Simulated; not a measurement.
**Relaxed lattice of Hf3N2 against the functional**

Method: plane-wave DFT with PAW (420 eV, 500 eV for r²SCAN). Each run relaxes cell and atoms to zero pressure from this start:

```cif
data_structure
_symmetry_space_group_name_H-M 'P 1'
_symmetry_Int_Tables_number 1
_cell_length_a 7.9717
_cell_length_b 7.9717
_cell_length_c 7.9717
_cell_angle_alpha 23.148
_cell_angle_beta 23.148
_cell_angle_gamma 23.148
_cell_volume 68.72
loop_
_atom_site_label
_atom_site_type_symbol
_atom_site_fract_x
_atom_site_fract_y
_atom_site_fract_z
_atom_site_occupancy
Hf1 Hf 0.77942 0.77942 0.77942 1
Hf2 Hf 0.22058 0.22058 0.22058 1
Hf3 Hf 0.00000 0.00000 0.00000 1
N1 N 0.61192 0.61192 0.61192 1
N2 N 0.38808 0.38808 0.38808 1
```

| Quantity | Value |
| --- | --- |
| Γ-centred k-mesh | 12×12×12 |
| occupation rule | Gaussian smearing, 0.1 eV |
| spin treatment | unpolarised |

Lengths are those of the conventional cell, space group R-3m.

Order by relaxed volume, smallest first.
A. PBE
B. r2SCAN
C. PBEsol
D. LDA

D (13.29 Å³/atom), C (13.61 Å³/atom), B (13.86 Å³/atom), A (14.05 Å³/atom).

```
functional a (Å) c (Å) volume (Å³/atom) gap on mesh (eV)
       LDA  3.169  22.928             13.29             metal
    PBEsol  3.193  23.125             13.61             metal
       PBE  3.226  23.387             14.05             metal
    r2SCAN  3.209  23.316             13.86             metal
```

Cost: 4 runs of about 47 core-minutes in all, on Intel Xeon Processor @ 2.50GHz (Skylake/Cascade Lake) (shared hosts).